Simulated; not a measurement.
# Cutoff convergence: NdSiRu

System: NdSiRu (parent space group No. 129, strained and rattled), 6 atoms in the cell.

```
Nd Si Ru
1.0
     4.19018    0.04760   -0.02217
     0.04760    4.17034    0.03165
    -0.03596    0.05133    6.84360
Nd Si Ru
2 2 2
Cartesian
  1.2036 1.6712 0.9891
  3.2127 3.7598 5.4861
  1.1832 1.5986 4.3281
  3.1998 3.7608 1.9872
  3.1686 1.5934 3.1616
  1.1765 3.7264 3.1401
```

All numbers below come from r²SCAN, plane waves, PAW datasets (generated hard set).

k-mesh 3×3×2 Γ-centred; Fermi–Dirac smearing of 0.15 eV; no spin polarisation; no spin–orbit coupling.

```json
{"cutoff (eV)": "600", "E − E(top) (meV/atom)": "4.3", "pressure at fixed basis (GPa)": "1.19", "corrected pressure (GPa)": "1.30", "rms force change (meV/Å)": "1.4"}
{"cutoff (eV)": "700", "E − E(top) (meV/atom)": "1.8", "pressure at fixed basis (GPa)": "1.23", "corrected pressure (GPa)": "1.30", "rms force change (meV/Å)": "0.8"}
{"cutoff (eV)": "850", "E − E(top) (meV/atom)": "0.0", "pressure at fixed basis (GPa)": "1.26", "corrected pressure (GPa)": "1.30", "rms force change (meV/Å)": "0.0"}
```

Against the 850 eV run, no lower cutoff brings the total energy within 1 meV/atom. Forces lie within 5 meV/Å (rms) from 600 eV on. The pressure at a fixed basis moves by -0.06 GPa at 600 eV.

The k-mesh is coarse, so these values belong to this mesh and can lie far from the converged ones. The open f shell is treated without spin here, so this is a model state and not the ground state. With an open f shell the self-consistent state may not be the lowest one. Potentials made with PBE were used with another functional.
